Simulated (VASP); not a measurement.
# FeSi2 (P4/mmm) in VASP: single point with PBE

Aim: the single point of FeSi2 with PBE.

Program: VASP 6.6.1. These are calculated values, not measurements. Logs are shortened: lines on timing, memory, paths and dates and some standing lists are left out, and cuts for length are marked.

### 1 Starting point

The structure is tetragonal, space group P4/mmm (No. 123). Conventional cell: a = 2.684 Å, b = 2.684 Å, c = 5.128 Å, α = 90.00°, β = 90.00°, γ = 90.00°. Fe (site symmetry 4/mmm) is surrounded by 8 Si at 2.35 Å and 4 Fe at 2.68 Å. Si (site symmetry 4mm) is surrounded by 4 Fe at 2.35 Å and 5 Si at 2.36 to 2.68 Å.

### 2 Single point, PBE, collinear spin, typed start

INCAR reads:

```
ALGO = Fast
EDIFF = 1E-6
ENCUT = 520
GGA = PE
ISIF = 2
ISMEAR = 0
ISPIN = 2
LASPH = T
LCHARG = T
LELF = T
LMAXMIX = 4
LORBIT = 11
LREAL = F
LVHAR = T
LWAVE = F
MAGMOM = 4 0 0
NBANDS = 19
NELM = 150
PREC = Accurate
SIGMA = 0.1
```

KPOINTS reads:

```
k-points
0
Gamma
  6 6 4
```

POSCAR reads:

```
FeSi2
1.0
    2.6840000000      0.0000000000      0.0000000000
    0.0000000000      2.6840000000      0.0000000000
    0.0000000000      0.0000000000      5.1280000000
Fe Si
1 2
Direct
    0.0000000000      0.0000000000      0.0000000000
    0.5000000000      0.5000000000      0.2700000000
    0.5000000000      0.5000000000      0.7300000000
```

Potentials or basis: VASP PAW PBE potentials, release 64 (Fe, Si).

Launch:

```
$ cat potpaw_PBE.64/Fe/POTCAR potpaw_PBE.64/Si/POTCAR > POTCAR
$ mpirun -np 1 vasp_std > vasp.out
```

OUTCAR:

```text
EDIFF = 1E-6
   ENCUT = 520
   GGA = PE
   ISIF = 2
   ISMEAR = 0
   ISPIN = 2
   LASPH = T
   LORBIT = 11
   LREAL = F
   NELM = 150
   PREC = Accurate

 ion  position               nearest neighbor table
   1  0.000  0.000  0.000-   2 2.35   3 2.35   2 2.35   3 2.35   2 2.35   3 2.35   2 2.35   3 2.35

   2  0.500  0.500  0.270-   1 2.35   1 2.35   1 2.35   1 2.35   3 2.36   3 2.77
   3  0.500  0.500  0.730-   1 2.35   1 2.35   1 2.35   1 2.35   2 2.36   2 2.77

  LATTYP: Found a simple tetragonal cell.
 ALAT       =     2.6840000000
 C/A-ratio  =     1.9105812221

  Lattice vectors:

 A1 = (   2.6840000000,   0.0000000000,   0.0000000000)
 A2 = (   0.0000000000,   2.6840000000,   0.0000000000)
 A3 = (   0.0000000000,   0.0000000000,   5.1280000000)

Analysis of symmetry for initial positions (statically):
=====================================================================
 Subroutine PRICEL returns:
 Original cell was already a primitive cell.

 Routine SETGRP: Setting up the symmetry group for a
 simple tetragonal supercell.

 Subroutine GETGRP returns: Found 16 space group operations
 (whereof 16 operations were pure point group operations)
 out of a pool of 16 trial point group operations.

The static configuration has the point symmetry D_4h.

Analysis of symmetry for dynamics (positions and initial velocities):
=====================================================================
 Subroutine PRICEL returns:
 Original cell was already a primitive cell.

 Routine SETGRP: Setting up the symmetry group for a
 simple tetragonal supercell.

 Subroutine GETGRP returns: Found 16 space group operations
 (whereof 16 operations were pure point group operations)
 out of a pool of 16 trial point group operations.

The dynamic configuration has the point symmetry D_4h.

Analysis of structural, dynamic, and magnetic symmetry:
=====================================================================
 Subroutine PRICEL returns:
 Original cell was already a primitive cell.

 Routine SETGRP: Setting up the symmetry group for a
 simple tetragonal supercell.

 Subroutine GETGRP returns: Found 16 space group operations
 (whereof 16 operations were pure point group operations)
 out of a pool of 16 trial point group operations.

The overall configuration has the point symmetry D_4h.

 Subroutine INISYM returns: Found 16 space group operations
 (whereof 16 operations are pure point group operations),
 and found     1 'primitive' translations

----------------------------------------------------------------------------------------

                                     Primitive cell

  volume of cell :      36.9414

  direct lattice vectors                    reciprocal lattice vectors
     2.684000000  0.000000000  0.000000000     0.372578241  0.000000000  0.000000000
     0.000000000  2.684000000  0.000000000     0.000000000  0.372578241  0.000000000
     0.000000000  0.000000000  5.128000000     0.000000000  0.000000000  0.195007800

  length of vectors
     2.684000000  2.684000000  5.128000000     0.372578241  0.372578241  0.195007800

  position of ions in fractional coordinates (direct lattice)
     0.000000000  0.000000000  0.000000000
     0.500000000  0.500000000  0.270000000
     0.500000000  0.500000000  0.730000000

  ion indices of the primitive-cell ions
   primitive index   ion index
                 1           1
                 2           2
                 3           3

----------------------------------------------------------------------------------------

 KPOINTS: k-points

Automatic generation of k-mesh.
 Grid dimensions read from file:
 generate k-points for:    6    6    4

 Generating k-lattice:

  Cartesian coordinates                     Fractional coordinates (reciprocal lattice)
     0.062096374  0.000000000  0.000000000     0.166666667  0.000000000  0.000000000
     0.000000000  0.062096374  0.000000000     0.000000000  0.166666667  0.000000000
     0.000000000  0.000000000  0.048751950     0.000000000  0.000000000  0.250000000

  Length of vectors
     0.062096374  0.062096374  0.048751950

  Shift w.r.t. Gamma in fractional coordinates (k-lattice)
     0.000000000  0.000000000  0.000000000

 Subroutine IBZKPT returns following result:
 ===========================================

 Found     30 irreducible k-points:

 Following reciprocal coordinates:
            Coordinates               Weight
  0.000000  0.000000  0.000000      1.000000
  0.166667  0.000000  0.000000      4.000000
  0.333333  0.000000  0.000000      4.000000
  0.500000  0.000000  0.000000      2.000000
  0.166667  0.166667  0.000000      4.000000
  0.333333  0.166667  0.000000      8.000000
[... 16 lines left out ...]
  0.333333  0.000000  0.500000      4.000000
  0.500000  0.000000  0.500000      2.000000
 [... further k-points ...]
   k-points           NKPTS =     30   k-points in BZ     NKDIM =     30   number of bands    NBANDS=     19
   number of dos      NEDOS =    301   number of ions     NIONS =      3
   total plane-waves  NPLWV =  16000
   dimension x,y,z NGX =    20 NGY =   20 NGZ =   40
   dimension x,y,z NGXF=    40 NGYF=   40 NGZF=   80
   ions per type =               1   2
   NGX,Y,Z   is equivalent  to a cutoff of  12.39, 12.39, 12.97 a.u.
   NGXF,Y,Z  is equivalent  to a cutoff of  24.78, 24.78, 25.94 a.u.
 SYSTEM =  unknown system
   PREC   = accura    normal or accurate (medium, high low for compatibility)
   ISTART =      0    job   : 0-new  1-cont  2-samecut
   ICHARG =      2    charge: 1-file 2-atom 10-const
   ISPIN  =      2    spin polarized calculation?
   LNONCOLLINEAR =      F non collinear calculations
   LSORBIT =      F    spin-orbit coupling
   LASPH  =      T    aspherical Exc in radial PAW
   ENCUT  =  520.0 eV  38.22 Ry    6.18 a.u.   4.99  4.99  9.53*2*pi/ulx,y,z
   NELM   =    150;   NELMIN=  2; NELMDL= -5     # of ELM steps
   EDIFF  = 0.1E-05   stopping-criterion for ELM
   LREAL  =      F    real-space projection
   EDIFFG = 0.1E-04   stopping-criterion for IOM
   NSW    =      0    number of steps for IOM
   IBRION =     -1    ionic relax: 0-MD 1-quasi-New 2-CG
   NFREE  =      0    steps in history (QN), initial steepest desc. (CG)
   ISIF   =      2    stress and relaxation
   ISYM   =      2    0-nonsym 1-usesym 2-fastsym
   POTIM  = 0.5000    time-step for ionic-motion
   TEBEG  =    0.0;   TEEND  =   0.0 temperature during run
   PSTRESS=    0.0 pullay stress
   NELECT =      16.0000    total number of electrons
   NUPDOWN=      -1.0000    fix difference up-down
   EMIN   =  10.00;   EMAX   =-10.00  energy-range for DOS
   EFERMI =   0.00;   METHOD = LEGACY
   ISMEAR =     0;   SIGMA  =   0.10  broadening in eV -4-tet -1-fermi 0-gaus
   EFERMI_NEDOS =   21; number of points for ismear=-14 and -15
   IALGO  =     68    algorithm
   IMIX   =      4    mixing-type and parameters
     AMIX     =   0.40;   BMIX     =  1.00
     AMIX_MAG =   1.60;   BMIX_MAG =  1.00
  volume/ion in A,a.u.               =      12.31        83.10
  Fermi-wavevector in a.u.,A,eV,Ry     =   1.238636  2.340683 20.874330  1.534220
  Thomas-Fermi vector in A             =   2.373153
   LORBIT       =     11    0 simple, 1 ext, 2 COOP (PROOUT), +10 PAW based schemes
   GGA     = PE    functional components
   LHFCALC =     F    Hartree Fock is set to
   AEXX    =    0.0000 exact exchange contribution
   IVDW    =     0    specifies the selected vdW correction
   LEPSILON=     F    determine dielectric tensor
   LRPA    =     F    only Hartree local field effects (RPA)
 spin polarized calculation
 RMM-DIIS sequential band-by-band and
 Gauss-broadening in eV      SIGMA  =   0.10
  energy-cutoff  :      520.00
  volume of cell :       36.94
 maximum number of plane-waves:      1012
 NGX is ok and might be reduce to    20
   NGX =  9   NGY =  9   NGZ = 19

 number of electron      16.0000000 magnetization       0.0774848

 Free energy of the ion-electron system (eV)
  ---------------------------------------------------
  ext. energy  EPLUGINS =         0.00000000
  ---------------------------------------------------
  free energy    TOTEN  =       -20.24504486 eV

  energy without entropy =      -20.23730225  energy(sigma->0) =      -20.24117356

 E-fermi :   9.9801     XC(G=0): -11.9843

 val. band max:        9.9712776095   @ k =   0.3333   0.3333   0.2500
 cond. band min:       9.9972746637   @ k =   0.3333   0.3333   0.0000
 fundamental gap:      0.0259970543
 Fermi energy:         9.9801000174

 spin component 1

 k-point     1 :       0.0000    0.0000    0.0000
  band No.  band energies     occupation
      1      -3.9531      1.00000
      2       0.7934      1.00000
      3       2.0415      1.00000
      4       6.3589      1.00000
      5       8.3239      1.00000
      6       8.4465      1.00000
[... 11 lines left out ...]
     18      21.4187      0.00000
     19      24.0497      0.00000

 k-point     2 :       0.1667    0.0000    0.0000
  band No.  band energies     occupation
      1      -3.3908      1.00000
      2       1.1824      1.00000
      3       2.5761      1.00000
      4       6.2524      1.00000
      5       7.9874      1.00000
      6       8.2302      1.00000
[... 11 lines left out ...]
     18      22.1092      0.00000
     19      25.7656      0.00000

 k-point     3 :       0.3333    0.0000    0.0000
  band No.  band energies     occupation
      1      -1.7759      1.00000
      2       2.1992      1.00000
      3       4.0524      1.00000
      4       4.4355      1.00000
      5       6.9432      1.00000
      6       7.6198      1.00000
[... 434 lines left out ...]
      1      -0.5375      1.00000
      2      -0.5052      1.00000
      3       5.0866      1.00000
      4       5.5514      1.00000
      5       7.0402      1.00000
      6       7.3386      1.00000
[... 11 lines left out ...]
     18      25.1673      0.00000
     19      25.3522      0.00000

 k-point    24 :       0.5000    0.0000    0.5000
  band No.  band energies     occupation
      1       0.8274      1.00000
      2       1.3442      1.00000
      3       2.9789      1.00000
      4       3.8007      1.00000
      5       6.8353      1.00000
      6       7.5255      1.00000
[... 11 lines left out ...]
     18      22.7066      0.00000
     19      23.7632      0.00000

 [... further k-points ...]

 spin component 2

 k-point     1 :       0.0000    0.0000    0.0000
  band No.  band energies     occupation
      1      -3.9512      1.00000
      2       0.7922      1.00000
      3       2.0516      1.00000
      4       6.4750      1.00000
      5       8.3890      1.00000
      6       8.4936      1.00000
[... 11 lines left out ...]
     18      21.4237      0.00000
     19      24.0576      0.00000

 k-point     2 :       0.1667    0.0000    0.0000
  band No.  band energies     occupation
      1      -3.3889      1.00000
      2       1.1820      1.00000
      3       2.5861      1.00000
      4       6.3502      1.00000
      5       8.0261      1.00000
      6       8.2925      1.00000
[... 11 lines left out ...]
     18      22.1148      0.00000
     19      25.7754      0.00000

 k-point     3 :       0.3333    0.0000    0.0000
  band No.  band energies     occupation
      1      -1.7739      1.00000
      2       2.2023      1.00000
      3       4.0623      1.00000
      4       4.4599      1.00000
      5       6.9604      1.00000
      6       7.7027      1.00000
[... 434 lines left out ...]
      1      -0.5403      1.00000
      2      -0.4981      1.00000
      3       5.1217      1.00000
      4       5.5680      1.00000
      5       7.1075      1.00000
      6       7.3519      1.00000
[... 11 lines left out ...]
     18      25.1729      0.00000
     19      25.3551      0.00000

 k-point    24 :       0.5000    0.0000    0.5000
  band No.  band energies     occupation
      1       0.8353      1.00000
      2       1.3389      1.00000
      3       2.9936      1.00000
      4       3.8076      1.00000
      5       6.8608      1.00000
      6       7.6106      1.00000
[... 11 lines left out ...]
     18      22.7087      0.00000
     19      23.7735      0.00000

 [... further k-points ...]
[... 5 lines left out ...]
  --------------------------------------------------------------------------------------
  -------------------------------------------------------------------------------------
  Total        1.0018539      1.0018539      0.5680417      0.0000000      0.0000000     -0.0000000
  in kB       43.4512144     43.4512144     24.6364295      0.0000000      0.0000000     -0.0000000
  external PRESSURE =      37.1796195 kB  Pullay stress =       0.0000000 kB

 VOLUME and BASIS-vectors are now :
 -----------------------------------------------------------------------------
  energy-cutoff  :      520.00
  volume of cell :       36.94
      direct lattice vectors                 reciprocal lattice vectors
     2.684000000  0.000000000  0.000000000     0.372578241  0.000000000  0.000000000
     0.000000000  2.684000000  0.000000000     0.000000000  0.372578241  0.000000000
     0.000000000  0.000000000  5.128000000     0.000000000  0.000000000  0.195007800

 POSITION                                       TOTAL-FORCE (eV/Angst)
 -----------------------------------------------------------------------------------
      0.00000      0.00000      0.00000         0.000000     -0.000000      0.000000
      1.34200      1.34200      1.38456         0.000000      0.000000      0.536593
      1.34200      1.34200      3.74344        -0.000000     -0.000000     -0.536593
 -----------------------------------------------------------------------------------
    total drift:                                0.000000      0.000000      0.000000

  FREE ENERGIE OF THE ION-ELECTRON SYSTEM (eV)
  ---------------------------------------------------
  free  energy   TOTEN  =       -20.2450448613 eV

  energy  without entropy=      -20.2373022527  energy(sigma->0) =      -20.24117356

 total charge

# of ion       s       p       d       tot
------------------------------------------
    1        0.464   0.704   6.693   7.861
    2        0.733   0.894   0.000   1.627
    3        0.733   0.894   0.000   1.627
--------------------------------------------------
tot          1.929   2.493   6.693  11.115

 magnetization (x)

# of ion       s       p       d       tot
------------------------------------------
    1       -0.000  -0.001   0.076   0.074
    2       -0.000   0.000   0.000  -0.000
    3       -0.000   0.000   0.000  -0.000
--------------------------------------------------
tot         -0.001  -0.001   0.076   0.074
```

Run time: 29 s. Hardware: 1 thread of Intel Xeon Platinum 8488C (Sapphire Rapids), shared host; peak memory 0.16 GiB.

Results:

| Item | Value |
| --- | --- |
| Free energy | -20.2450 eV |
| Pressure | 3.7 GPa |
| Largest force | 0.537 eV/Å |
| Band gap on the k mesh | none (metal or under the smearing width) |
| Net moment | 0.08 μB per cell |
| Site moments | Fe +0.07; Si -0.00 μB |
| Valence electrons inside the program's atomic spheres | Fe 7.86; Si 1.63 |

Forces in eV/Å, atoms in the order of the input:
```
Fe   0.000  0.000  0.000
Si   0.000  0.000  0.537
Si   0.000  0.000 -0.537
```

Stress tensor (GPa, compression positive):
```
4.35 0.00 0.00
0.00 4.35 0.00
0.00 0.00 2.46
```

Caveat: the k mesh is coarse (spacing up to 0.39 Å⁻¹), so the values aren't converged; the moment fell far below its start of 4 μB, so a state of higher moment may lie lower in energy.
